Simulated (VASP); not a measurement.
# MgO: energy and pressure at two fixed cells

MgO, R3m (no. 160), 2 atoms in the cell. VdW-DF-cx; PAW potentials Mg, O (PBE set).

The cell is changed on purpose: last atom moved by 0.05 Å along a1+a2+a3.

Second cell: the original cell, with no atom moved and no strain, at 1.03 times its volume.

## Input

INCAR:
```
ADDGRID  = True         
AGGAC    = 0.0          
ALGO     = Normal         # electronic algorithm
EDIFF    = 1E-8           # SCF threshold, eV
ENCUT    = 1200           # plane-wave cutoff, eV
GGA      = CX             # functional
GGA_COMPAT= False        
ISIF     = 2              # what is computed and relaxed
ISMEAR   = 0              # smearing method
KPAR     = 4            
LASPH    = True           # aspherical terms in the spheres
LCHARG   = False          # write CHGCAR
LREAL    = False          # projectors in reciprocal space
LUSE_VDW = True         
LWAVE    = False          # write WAVECAR
NBANDS   = 11             # bands
NELM     = 150            # most SCF steps
PREC     = Accurate       # precision mode
SIGMA    = 0.02           # smearing width, eV
```

KPOINTS:
```
Automatic mesh
0
Gamma
  12 12 12
  0 0 0
```

POSCAR.step1:
```
MgO
1.0
    0.0000000000      2.1177651331      2.1177651331
    2.1177651331      0.0000000000      2.1177651331
    2.1177651331      2.1177651331      0.0000000000
Mg O
1 1
Direct
    0.0000000000      0.0000000000      0.0000000000
    0.5000000000      0.5000000000      0.5000000000
```

POSCAR.step2:
```
MgO
1.0
    0.0000000000      2.0970013927      2.0970013927
    2.0970013927      0.0000000000      2.0970013927
    2.0970013927      2.0970013927      0.0000000000
Mg O
1 1
Direct
    0.0000000000      0.0000000000      0.0000000000
    0.5068830500      0.5068830500      0.5068830500
```

Commands (each step's output is kept before the next begins):
```
cat potpaw_PBE.64/Mg/POTCAR potpaw_PBE.64/O/POTCAR > POTCAR
cp POSCAR.step1 POSCAR
mpirun -np 4 vasp_std > vasp.out
rm WAVECAR CHG
cp POSCAR.step2 POSCAR
mpirun -np 4 vasp_std > vasp.out
```

## Result

- Energy of the cell in POSCAR.step1 less that of the cell in POSCAR.step2 (eV/atom): -0.0054
- Pressure on the cell in POSCAR.step2 (GPa): 3.6
- Gap of the cell in POSCAR.step2 on the mesh (eV): 4.97

POSCAR.step1 is the original cell, with no atom moved and no strain, at 1.03 times its volume, so the energy difference holds the displacement or strain as well as the volume; POSCAR.step2 is the given cell with its last atom moved by 0.05 A along a1+a2+a3, and the other values belong to it.

Limits: One atom is displaced by 0.05 Å on purpose; pressure, forces and gap belong to that cell (POSCAR.step2), and the energy difference is that of POSCAR.step1 less this one, displacement or strain included; the gap is that of the mesh's own k points, so odd and even meshes can disagree.

VASP 6.6.1 took 243 s on 4 cores (Intel Xeon 6975P-C (Granite Rapids)), a shared host.
